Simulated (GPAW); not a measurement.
The system is Ta.

```
Ta
1.0
    -1.65128    1.65128    1.65128
     1.65128   -1.65128    1.65128
     1.65128    1.65128   -1.65128
Ta
1
Direct
  0.00000 0.00000 0.00000
```

| Property | Result |
| --- | --- |
| Program | GPAW 26.7.0 |
| Task | relaxation of cell and atoms |
| Functional | PBEsol |
| Dispersion | D3(BJ) |
| Potentials or basis | PAW data sets generated in the run's folder for this functional |
| Cutoff | 600 eV |
| Basis | pw |
| k mesh | 11 × 11 × 11 |
| Occupations | fermi-dirac, width 0.05 eV |
| Spin | no spin polarisation |

At the start: pressure -10.5 GPa; volume 18.01 Å³/atom.

Q: Where does the relaxation end?

A: Over 3 steps the energy falls by 32.1 meV/atom and the volume is 17.10 Å³/atom (-5.0 %); space group Im-3m (No. 229, to 0.05 Å).

Step by step:
| step | energy change (eV) | largest force (eV/Å) | pressure (GPa) | volume (Å³) |
| --- | --- | --- | --- | --- |
| 1 | 0.0000 | 0.0000 | -10.52 | 18.01 |
| 2 | -0.0321 | 0.0000 | -0.19 | 17.12 |
| 3 | -0.0321 | 0.0000 | 0.01 | 17.10 |

Final structure:
```
CELL_PARAMETERS angstrom
-1.62312 1.62312 1.62312
1.62312 -1.62312 1.62312
1.62312 1.62312 -1.62312
ATOMIC_POSITIONS crystal
Ta 0.00000 0.00000 0.00000
```

Caveat: the real-space grid changes only in steps as the cell moves; pairwise dispersion overbinds metals, which lowers pressure and volume.

The PBEsol+D3(BJ) cell relaxation behind this took 24 s (wall time) on one thread of Arm Neoverse V2. The host was shared with other jobs, which can slow a run.
